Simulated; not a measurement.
**CuPd (Skaergaardite): equation of state with PBE0**

The system is CuPd (Skaergaardite).

```
Pd Cu
1.0
     2.98800    0.00000    0.00000
     0.00000    2.98800    0.00000
     0.00000    0.00000    2.98800
Pd Cu
1 1
Direct
  0.50000 0.50000 0.50000
  0.00000 0.00000 0.00000
```

* Program: an electronic-structure code
* Task: equation of state
* Functional: PBE0
* Potentials or basis: built-in PAW
* Cutoff: 420 eV
* Density cutoff: 1680 eV
* k mesh: 6 × 6 × 6
* Occupations: fermi-dirac, width 0.05 eV
* Spin: no spin polarisation

| Item | Value |
| --- | --- |
| Equilibrium volume | 13.51 Å³/atom |
| Bulk modulus | 152 GPa |
| Pressure derivative of the bulk modulus | 5.3 |

Energy against volume, from the lowest point:
| volume (Å³/atom) | energy (meV/atom) |
| --- | --- |
| 12.538 | 38.85 |
| 12.805 | 19.50 |
| 13.072 | 7.09 |
| 13.339 | 0.92 |
| 13.605 | 0.00 |
| 13.872 | 4.02 |
| 14.139 | 12.19 |

All runs of the series together: 2.9 min on 2 threads of AMD EPYC 7R13 Processor (Zen 3), with other jobs on the host.

Caveat: the PAW data sets were made with another functional, which shifts forces and pressure a little. Zero-point motion and thermal expansion aren't in these numbers.
